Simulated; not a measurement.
# CaHCl (P4/nmm): notebook

Aim: see how the results for CaHCl move with the level of theory and the settings. Levels: LDA, PBEsol. Tasks: band structure.

All numbers are computed with an electronic-structure code; they aren't measurements. Logs are shortened: lines on timing, memory, paths and dates and some standing lists are left out, and cuts for length are marked.

## (1) The structure

It takes space group P4/nmm (No. 129, tetragonal). The conventional cell has a = 3.851 Å, b = 3.851 Å, c = 6.861 Å, α = 90.00°, β = 90.00°, γ = 90.00°. Ca (site symmetry 4mm) is surrounded by 4 H at 2.17 Å. Cl (site symmetry 4mm) has 4 H at 2.84 Å and 5 Ca at 2.93 to 3.09 Å as nearest neighbours. H (site symmetry -4m2) has 4 Ca at 2.17 Å as nearest neighbours.

## (2) Band structure, LDA

input.yaml reads:

```yaml
crystal:
  lattice:
    - [3.851, 0.0, 0.0]
    - [0.0, 3.851, 0.0]
    - [0.0, 0.0, 6.861]
  atoms:
    - { symbol: Ca, position: [0.5, 0.0, 0.854] }
    - { symbol: Ca, position: [0.0, 0.5, 0.146] }
    - { symbol: Cl, position: [0.5, 0.0, 0.305] }
    - { symbol: Cl, position: [0.0, 0.5, 0.695] }
    - { symbol: H, position: [0.5, 0.5, 0.0] }
    - { symbol: H, position: [0.0, 0.0, 0.0] }
hamiltonian:
  xc: lda
  pseudopotentials: { kind: paw }
kpoints:
  mp_grid: { grid: [7, 7, 4] }
  band_path:
    path:
      - [[0.0, 0.0, 0.0], [0.0, 0.5, 0.0], [0.5, 0.5, 0.0], [0.0, 0.0, 0.0], [0.0, 0.0, 0.5], [0.0, 0.5, 0.5], [0.5, 0.5, 0.5], [0.0, 0.0, 0.5]]
      - [[0.0, 0.5, 0.0], [0.0, 0.5, 0.5]]
      - [[0.5, 0.5, 0.0], [0.5, 0.5, 0.5]]
    npoints: 14
scf:
  occupations: { method: fermi_dirac, width: 0.05 }
  n_extra_bands: 15
output:
  forces: true
  stress: true
  eigenvalues: true
  fatbands: true
```

Potentials or basis: built-in PAW.

Command:

```sh
dft run input.yaml --threads 2 --pin off --max-ram 5632MiB --backend cpu --events-out ev --progress --plain --runs-dir out
```

What it wrote:

```text
Warning: RAYON_NUM_THREADS=2 ignored (pool sized by the plan → 2); use --threads N
scf.n_extra_bands = 15 over 18 filled bands (N_el = 36.0): the run solves 33 bands
Engine: dft, aarch64-unknown-linux-gnu
Pseudopotentials: kind: paw
Pseudopotential: Ca, paw, valence charge 10, recommended cutoff 420 eV (normal), Ca.paw
Pseudopotential: Cl, paw, valence charge 7, recommended cutoff 420 eV (normal), Cl.paw
Pseudopotential: H, paw, valence charge 1, recommended cutoff 420 eV (normal), H.paw
Functional definition: SPW92
  exchange = slater_x
  correlation = pw_c
Crystal: 6 atoms, lattice volume = 101.750 Å³
Basis set: ecut = 420 eV, 1999 PW (Γ)
Bands: 33, of which v1, the nominal top of the filled ones, is band 18 counted from 1 (17 counted from 0)
Symmetry: 16 space group operations
Space group: P4/nmm (ITA 129), of the structure as read, at distance tolerance 4.7e-5 Å
k-points: 30 of 196
Non-local potential: Ca, projectors of the file, l = 0: 3, l = 1: 2, l = 2: 2
Non-local potential: Cl, projectors of the file, l = 0: 2, l = 1: 2, l = 2: 2
Non-local potential: H, projectors of the file, l = 0: 2, l = 1: 1
PAW form: soft (Blöchl's): semilocal exchange-correlation on the pseudo side does not see the compensation charge
PAW frozen core: Ca, regenerated for the run's functional, and the local potential with it (the file was generated under x = pbe(κ = 0.804, μ = 0.2195149727645171), c = pbe(β = 0.06672455060314922))
PAW frozen core: Cl, regenerated for the run's functional, and the local potential with it (the file was generated under x = pbe(κ = 0.804, μ = 0.2195149727645171), c = pbe(β = 0.06672455060314922))
PAW one-centre angular grid: Ca, 110 points (default); XC on 64 Gauss nodes
PAW one-centre angular grid: Cl, 110 points (default); XC on 64 Gauss nodes
PAW one-centre angular grid: H, 110 points (default); XC on 64 Gauss nodes
Initial density: superposition of atomic densities (neutral atoms: chi_scale 0, normalization atom), corrected by the library's trained network
Initial wavefunctions: pseudopotential atomic-orbital guess
Functional: x = slater, c = lda
SCF iter   1: F=—  HF=-5673.719446 eV  |F-HF|=—  |Δ(HF+E_count)|=         —  Δρ=8.30e-3  dr2=5.52e-2  ethr=1.77e-3  ⟨swp⟩=7.1  Hψ=5351  notcnv=0  defer=33
preconditioner: auto → none  [insulator: Δε(μ)=3.939 eV  Ē_g=17.325 eV  σ=0.050 eV  W_gap=1.00  n_scr=16 (ndim 8)  ℏωp=20.8 eV  f_vac=0.012  D(μ)=0.00/eV (n_scr^D=0)  ε∞_Penn≈2.4]
SCF iter   2: F=—  HF=-5673.701694 eV  |F-HF|=—  |Δ(HF+E_count)|=   1.78e-2  Δρ=3.40e-3  dr2=6.22e-3  ethr=1.53e-4  ⟨swp⟩=2.3  Hψ=1572  notcnv=0  defer=189
SCF iter   3: F=—  HF=-5673.699941 eV  |F-HF|=—  |Δ(HF+E_count)|=   1.75e-3  Δρ=7.19e-4  dr2=4.60e-4  ethr=1.73e-5  ⟨swp⟩=2.0  Hψ=987  notcnv=0  defer=189
SCF iter   4: F=—  HF=-5673.699837 eV  |F-HF|=—  |Δ(HF+E_count)|=   1.05e-4  Δρ=2.17e-4  dr2=5.22e-5  ethr=1.28e-6  ⟨swp⟩=2.0  Hψ=991  notcnv=0  defer=189
SCF iter   5: F=—  HF=-5673.699820 eV  |F-HF|=—  |Δ(HF+E_count)|=   1.64e-5  Δρ=7.59e-5  dr2=2.97e-6  ethr=1.45e-7  ⟨swp⟩=2.0  Hψ=1045  notcnv=0  defer=189
SCF iter   6: F=—  HF=-5673.699819 eV  |F-HF|=—  |Δ(HF+E_count)|=   6.65e-7  Δρ=1.09e-5  dr2=1.06e-7  ethr=8.24e-9  ⟨swp⟩=2.0  Hψ=1007  notcnv=0  defer=189
SCF iter   7: F=-5673.699819 eV  HF=-5673.699819 eV  |F-HF|=1.36e-10  |Δ(HF+E_count)|=   1.10e-8  Δρ=2.29e-6  dr2=2.35e-9  ethr=2.78e-10  ⟨swp⟩=9.7  Hψ=4566  notcnv=0
SCF 1 converged in 7 iterations: F = -5673.699819 eV  dr2 = 2.35e-9
NSCF: frozen V_eff on 129 k-points
SCF converged after 7 iterations
Free energy (F): -5673.699819 eV
Harris-Foulkes:  -5673.699819 eV  (|F-HF|=1.36e-10)
Internal energy: -5673.699819 eV  (E = F + TS)
E sigma→0 (E₀):  -5673.699819 eV
Fermi energy:    6.669799 eV
--- Per-component energies (eV) ---
  E_band       = -315.735041
  E_kinetic    = 908.745306
  E_local      = -2062.162159  (includes V_loc(G=0)·N_el)
  E_nonlocal   = 196.997107
  E_hartree    = 690.111341
  E_xc         = -503.039432
  E_vxc        = -610.066621  (∫ρ·V_xc dr)
  E_paw        = -2883.909055  (= ΣΔE_a)
  E_vpaw       = -129.469947  (= ΣTr[D̂ρ^β])
  E_aug_tail   = -0.002281  (compensation charges beyond the density's cutoff)
  E_ewald      = -2021.387961
  E_core_change = 0.947315  (= ΣΔE_core)
  E_smearing   = -0.000000  (= −TS)
  E_closure    = 0.000000  (closes the sum)
  Σ components = -5673.699819   (vs F -5673.699819, Δ=0.00e0)
--- Forces (eV/Å), atoms counted from 1 ---
  atom   1  Ca    -0.00000000     0.00000000    -1.05981461
  atom   2  Ca     0.00000000     0.00000000     1.05981461
  atom   3  Cl    -0.00000000     0.00000000     0.17412752
  atom   4  Cl     0.00000000     0.00000000    -0.17412752
  atom   5  H      0.00000000     0.00000000    -0.00000000
  atom   6  H     -0.00000000     0.00000000     0.00000000
  max |Σ_I F_I| component: 0.00e0 eV/Å
--- Stress (GPa, compression-positive) ---
       -1.782226       0.000000       0.000000
        0.000000      -1.782226      -0.000000
        0.000000      -0.000000       1.502111
  P = ⅓ Tr σ = -0.6874 GPa (-6.874 kbar)
--- Band table (eV; the first three rows and the last of 30) ---
  k-point 0: bands = ["-33.8551", "-33.7858", "-15.2755", "-15.1410", "-15.1410", "-15.0821", "-14.9731", "-14.9731", "-9.5571", "-9.2299", "0.2362", "2.4636", "2.5978", "2.5978", "2.8785", "2.8785", "3.2477", "3.6547", "8.8816", "9.3730", "9.3730", "9.4718", "10.0794", "10.1073", "10.3060", "11.3237", "11.6557", "11.7871", "11.7871", "12.1759", "15.5673", "15.5673", "15.8405"]
  k-point 1: bands = ["-33.8551", "-33.7858", "-15.2737", "-15.1409", "-15.1409", "-15.0855", "-14.9733", "-14.9733", "-9.5157", "-9.2665", "0.3420", "1.9051", "2.5696", "2.5696", "2.9067", "2.9067", "3.2520", "4.2211", "8.7862", "9.3791", "9.4022", "9.4022", "9.9162", "10.0899", "10.7206", "11.3052", "11.6731", "11.8317", "11.8317", "12.5563", "15.1939", "15.5135", "15.5135"]
  k-point 2: bands = ["-33.8551", "-33.7859", "-15.2718", "-15.1407", "-15.1407", "-15.0889", "-14.9734", "-14.9734", "-9.4541", "-9.3234", "0.5039", "1.4588", "2.5456", "2.5456", "2.9308", "2.9308", "3.2562", "4.6328", "8.6996", "9.0595", "9.4323", "9.4323", "10.1007", "10.5522", "10.5639", "11.2865", "11.6456", "11.8780", "11.8780", "13.0885", "14.5464", "15.1141", "15.5989"]
  k-point 29: bands = ["-33.8069", "-33.8035", "-15.3245", "-15.3163", "-15.1522", "-15.1297", "-15.0301", "-15.0231", "-9.1578", "-9.1499", "1.3465", "1.4258", "1.5514", "1.7335", "2.2126", "2.2316", "3.6358", "3.6662", "9.7525", "9.8178", "10.7556", "10.8145", "11.3427", "11.4366", "11.4508", "11.7808", "11.9481", "12.1313", "12.3403", "12.6190", "12.9422", "13.2847", "14.2326"]
```

Wall time 18 s (2 threads of Arm Neoverse N1, shared host); peak memory 0.43 GiB.

Results:

```yaml
Free_energy: -5673.6998 eV
Pressure: -0.7 GPa
Largest_force: 1.060 eV/Å
Band_gap_on_the_k_mesh: 4.07 eV, direct
Band_gap_along_the_path: 4.07 eV, direct
```

Forces on the atoms (eV/Å):
```
Ca   0.000  0.000 -1.060
Ca   0.000  0.000  1.060
Cl   0.000  0.000  0.174
Cl   0.000  0.000 -0.174
H    0.000  0.000  0.000
H    0.000  0.000  0.000
```

Stress tensor (GPa, compression positive):
```
-1.78  0.00  0.00
 0.00 -1.78  0.00
 0.00  0.00  1.50
```

Levels at the corners of the path, in eV from the valence-band top:
```tsv
point	band 15	band 16	band 17	band 18	band 19	band 20	band 21	band 22
Γ	-1.75	-1.75	-1.39	-0.98	4.25	4.74	4.74	4.84
X	-2.01	-2.01	-0.38	-0.38	4.74	4.74	4.87	4.87
M	-2.36	-2.36	-1.22	-1.22	4.23	4.23	6.45	6.45
Γ	-1.75	-1.75	-1.39	-0.98	4.25	4.74	4.74	4.84
Z	-1.70	-1.70	-1.38	0.00	4.07	4.43	4.80	4.80
R	-2.01	-2.01	-0.88	-0.88	5.05	5.05	5.29	5.29
A	-2.48	-2.48	-1.02	-1.02	5.19	5.19	6.20	6.20
Z	-1.70	-1.70	-1.38	0.00	4.07	4.43	4.80	4.80
X	-2.01	-2.01	-0.38	-0.38	4.74	4.74	4.87	4.87
R	-2.01	-2.01	-0.88	-0.88	5.05	5.05	5.29	5.29
M	-2.36	-2.36	-1.22	-1.22	4.23	4.23	6.45	6.45
A	-2.48	-2.48	-1.02	-1.02	5.19	5.19	6.20	6.20
```

Caveat: the PAW data sets come from PBE, with cores solved anew for the run's functional, which leaves a small shift of forces and pressure; forces of over 1 eV/Å show positions far from the minimum, so gaps and moduli don't describe the material at rest.

## (3) Band structure, PBEsol

input.yaml, as its differences from that of step 2:

```diff
@@ -13,3 +13,3 @@
 hamiltonian:
-  xc: lda
+  xc: pbesol
   pseudopotentials: { kind: paw }
@@ -30,2 +30,2 @@
   eigenvalues: true
-  fatbands: true
+  fatbands: false
```

Potentials or basis: built-in PAW.

Command:

```sh
dft run input.yaml --threads 2 --pin off --max-ram 5632MiB --backend cpu --events-out ev --progress --plain --runs-dir out
```

Run time: 14 s. Hardware: 2 threads of Arm Neoverse N1, shared host; peak memory 0.44 GiB.

The run converged. Its results:

```yaml
Free_energy: -5749.2030 eV
Pressure: 1.6 GPa
Largest_force: 1.106 eV/Å
Band_gap_on_the_k_mesh: 4.19 eV, direct
Band_gap_along_the_path: 4.19 eV, direct
```

Forces on the atoms (eV/Å):
```
Ca   0.000  0.000 -1.106
Ca   0.000  0.000  1.106
Cl   0.000  0.000  0.270
Cl   0.000  0.000 -0.270
H    0.000  0.000  0.000
H    0.000  0.000  0.000
```

Stress tensor (GPa, compression positive):
```
0.63 0.00 0.00
0.00 0.63 0.00
0.00 0.00 3.51
```

Levels at the corners of the path, in eV from the valence-band top:
```tsv
point	band 16	band 17	band 18	band 19	band 20	band 21
Γ	-1.74	-1.37	-0.94	4.37	4.85	4.85
X	-1.99	-0.38	-0.38	4.90	4.90	4.99
M	-2.35	-1.21	-1.21	4.39	4.39	6.60
Γ	-1.74	-1.37	-0.94	4.37	4.85	4.85
Z	-1.69	-1.36	0.00	4.19	4.60	4.91
R	-2.00	-0.87	-0.87	5.16	5.16	5.44
A	-2.45	-1.01	-1.01	5.30	5.30	6.42
Z	-1.69	-1.36	0.00	4.19	4.60	4.91
X	-1.99	-0.38	-0.38	4.90	4.90	4.99
R	-2.00	-0.87	-0.87	5.16	5.16	5.44
M	-2.35	-1.21	-1.21	4.39	4.39	6.60
A	-2.45	-1.01	-1.01	5.30	5.30	6.42
```

Caveat: the PAW data sets come from PBE, with cores solved anew for the run's functional, which leaves a small shift of forces and pressure; forces of over 1 eV/Å show positions far from the minimum, so gaps and moduli don't describe the material at rest. Expect the measured gap to be larger: semilocal functionals such as PBEsol lack the derivative discontinuity.
